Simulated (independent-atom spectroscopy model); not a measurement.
Simulated ion backscattering from a thin film (Rutherford cross sections with L'Ecuyer screening, mean atomic weights, no energy loss or resonances); ideal resolution, and atoms about as light as the ion give no peak. Conditions: 3 MeV ⁷Li ions, scattering angle 160°.

Question: Every element of the compound shows at least one peak. Which elements are present, and in what ratio?

```
energy (keV)  relative intensity
         147                 2.6
         353                16.7
         882                59.4
        1484               100.0
```

In this model the signal per atom, relative to the largest, is 0.0260 for the peak at 147, 0.0837 for the peak at 353, 0.297 for the peak at 882, 1.00 for the peak at 1484.

Answer: KNa₂BN₂. Assignments: 147 B, 353 N, 882 Na, 1484 K. Intensity over signal per atom gives B 2.6/0.0260 ≈ 100, N 16.7/0.0837 ≈ 200, Na 59.4/0.297 ≈ 200, K 100.0/1.00 ≈ 100, in the ratio 1 : 2 : 2 : 1.
